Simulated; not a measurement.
A plane-wave DFT run (scalar-relativistic PAW potentials unless the input names others): input and command.

```yaml
crystal:
  lattice:
    - [0.0, 2.08748, 2.35976]
    - [2.08748, 0.0, 2.35976]
    - [2.08748, 2.08748, 0.0]
  atoms:
    - { symbol: B, position: [0.0, 0.0, 0.0] }
    - { symbol: P, position: [0.75, 0.75, 0.75] }
basis:
  ecutwfc: 420
kpoints:
  mp_grid: { grid: [10, 10, 10] }
hamiltonian:
  xc: b3-lyp
scf:
  occupations: { method: gaussian, width: 0.05 }
  max_iter: 75
output:
  forces: true
  eigenvalues: true
  stress: true
```

```bash
dft run input.yaml --threads 1 --pin off --max-ram 1228MiB --backend cpu --events-out ev --progress --plain --runs-dir out
```

**Question.** What will the program do with this input?

**Answer.** The program refuses it, because of an unknown functional (hamiltonian.xc: "pbesol" → "b3-lyp"; the functional meant is spelt b3lyp). With the sound run's settings it is accepted.

Abridged log:
```
Error: YAML parse error: error: line 14 column 7: hamiltonian.xc: unknown variant `b3-lyp`, expected one of `lda`, `lda-pw`, `pw92`, `pbe`, `pbesol`, `rpbe`, `revpbe`, `blyp`, `pbe0`, `revpbe0`, `b3lyp`, `b3lyp5`, `hse06`, `wpbeh`, `hiss`, `lc_wpbe`, `cam_b3lyp`, `hf`, `r2scan`, `r2scanh`, `r2scan0`, `r2scan50`
  --> <input>:14:7
   |
12 |   mp_grid: { grid: [10, 10, 10] }
13 | hamiltonian:
14 |   xc: b3-lyp
   |       ^ hamiltonian.xc: unknown variant `b3-lyp`, expected one of `lda`, `lda-pw`, `pw92`, `pbe`, `pbesol`, `rpbe`, `revpbe`, `blyp`, `pbe0`, `revpbe0`, `b3lyp`, `b3lyp5`, `hse06`, `wpbeh`, `hiss`, `lc_wpbe`, `cam_b3lyp`, `hf`, `r2scan`, `r2scanh`, `r2scan0`, `r2scan50`
15 | scf:
16 |   occupations: { method: gaussian, width: 0.05 }
   |
```